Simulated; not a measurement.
The system is HfO2.

```
CELL_PARAMETERS angstrom
0.00000 2.55750 2.55750
2.55750 0.00000 2.55750
2.55750 2.55750 0.00000
ATOMIC_POSITIONS crystal
Hf 0.00000 0.00000 0.00000
O 0.75000 0.75000 0.75000
O 0.25000 0.25000 0.25000
```

Measurements of this composition are mostly on another form, of space group No. 14.

Base run:

```yaml
Program: an electronic-structure code
Functional: r2SCAN
Potentials_or_basis: all-electron LAPW, scalar-relativistic
Cutoff: 343 eV
Density_cutoff: 1372 eV
Basis_error_allowed: 0.002 eV/atom
k_mesh: 9 × 9 × 9
Occupations: fermi-dirac, width 0.05 eV
Spin: no spin polarisation
```

Its results: band gap on the k mesh 4.31 eV, indirect (least direct gap 4.42 eV); pressure -8.5 GPa.

Task: The run is repeated on the same cell with these changes: functional from r2SCAN to LDA. What comes out?

Result: Band gap on the k mesh 3.61 eV, indirect (least direct gap 3.73 eV); pressure -16.5 GPa.

r2SCAN gives the wider gap, since meta-GGAs in the generalised Kohn-Sham scheme recover part of the derivative discontinuity.

Caveats: spin-orbit coupling is left out, which moves the levels of the heavy elements; the mesh misses the band edges, which the band path finds closer together.

Not every run made on this cell is shown here.

Wall-clock times with 3 atoms in the input: LDA band structure, 13 s; r2SCAN band structure, 15 s. They ran on 2 threads of Arm Neoverse V1. Launch command: `dft run input.yaml --threads 2 --pin off --max-ram 6144MiB --backend cpu --events-out ev --progress --plain --runs-dir out`. Each time covers all that its run computed. The hosts were shared with other jobs. The program was a development build.
